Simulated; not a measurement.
MoPd under changes of volume

One of the cells (15.492 Å³/atom); the others are scaled copies at fixed shape and fractional positions:

```
Pd Mo
1.0
     1.38767    0.80117    4.64477
    -1.38767    0.80117    4.64477
     0.00000   -1.60234    4.64477
Pd Mo
1 1
Direct
  0.50000 0.50000 0.50000
  0.00000 0.00000 0.00000
```

The cell comes from a database or a generator and needn't be the stable form of this composition.

| Quantity | Value |
| --- | --- |
| Program | unnamed code |
| Functional | PBE |
| Potentials or basis | built-in PAW |
| Cutoff | 420 eV (not typed: the program's choice for these potentials) |
| k mesh | 11 × 11 × 11 |
| Occupations | fermi-dirac, width 0.05 eV |
| Spin | no spin polarisation |

```tsv
volume (Å³/atom)	energy over the lowest point (meV/atom)	pressure (GPa)
14.562	33.51	14.0
14.872	12.26	8.2
15.182	?	?
15.492	0.00	-1.4
15.801	6.82	-5.4
16.111	21.01	-9.0
16.421	41.77	-12.2
```

Q: What does the run at 15.182 Å³/atom give?

A: Energy over the lowest point 1.47 meV/atom; pressure 3.1 GPa.

Worked out: A Birch-Murnaghan fit of order 3 (a polynomial in V^(-2/3)) to the other rows has its minimum at 15.39 Å³/atom with B0 = V·E''(V) = 221 GPa and B' = 4.8 at fixed shape and positions, which overstates the stiffness. It gives 1.47 meV/atom at 15.182 Å³/atom, against the run's 1.47, and -dE/dV = 3.1 GPa, against 3.1.

Energies are extrapolated to zero smearing.

Timing: 7 timed runs behind this (PBE single point; inputs of 2 atoms) took 2.4 to 5.3 s of wall time each (median 2.9 s), on one thread of Intel Xeon at 2.3 GHz. Launch command: `dft run input.yaml --threads 1 --pin off --max-ram 3584MiB --backend cpu --events-out ev --progress --plain --runs-dir out`. The hosts were shared, so the times are rough. The program was a development build.
